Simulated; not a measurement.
The system is FeO2.

```xyz
3
Lattice="1.4959 0.8636 4.9211 -1.4959 0.8636 4.9211 0.0000 -1.7273 4.9211" Properties=species:S:1:pos:R:3 pbc="T T T"
Fe    0.0000    0.0000    7.3817
O     0.0000    0.0000    3.4264
O     0.0000    0.0000   11.3371
```

The cell comes from a database or a generator and needn't be the stable form of this composition.

Base run:

- Program: an electronic-structure code
- Functional: PBEsol
- Potentials or basis: built-in PAW
- Cutoff: 420 eV (not typed: the program's choice for these potentials)
- k mesh: 10 × 10 × 10
- Occupations: fermi-dirac, width 0.05 eV
- Spin: collinear spin, ferromagnetic start
- Starting moments: [3.0, 0.0, 0.0] μB
- Hubbard terms: Fe d U = 8 eV

Its results: band gap on the k mesh none (metal or under the smearing width); pressure 0.3 GPa; net moment 4.00 μB per cell; site moments Fe +3.80; O -0.10 μB; largest force 0.028 eV/Å.

The run is repeated on the same cell with these changes: hubbard terms from Fe d U = 8 eV to none; hubbard projectors from ortho-atomic (the default) to none. What comes out?

Band gap on the k mesh none (metal or under the smearing width); pressure -24.6 GPa; net moment 2.00 μB per cell; site moments Fe +1.77; O +0.03 μB; largest force 1.637 eV/Å.

Caveats: a cell with one magnetic atom can't hold antiferromagnetic order, which such compounds often take; the PAW data sets come from PBE, with cores solved anew for the run's functional, which leaves a small shift of forces and pressure; the magnetic or orbital state may not be the lowest (some runs); semilocal functionals often make such compounds metallic where correlation or magnetic order opens a gap, which also shifts bond lengths (some runs); forces of over 1 eV/Å show positions far from the minimum, so gaps and moduli don't describe the material at rest (some runs).

Of two timed runs behind this (inputs of 3 atoms), the shorter took 16 s of wall time and the longer 18 s, on 2 threads of Arm Neoverse V2. Launch command: `dft run input.yaml --threads 2 --pin off --max-ram 5632MiB --backend cpu --events-out ev --progress --plain --runs-dir out`. The hosts were shared, so the times are rough. The program was a development build.
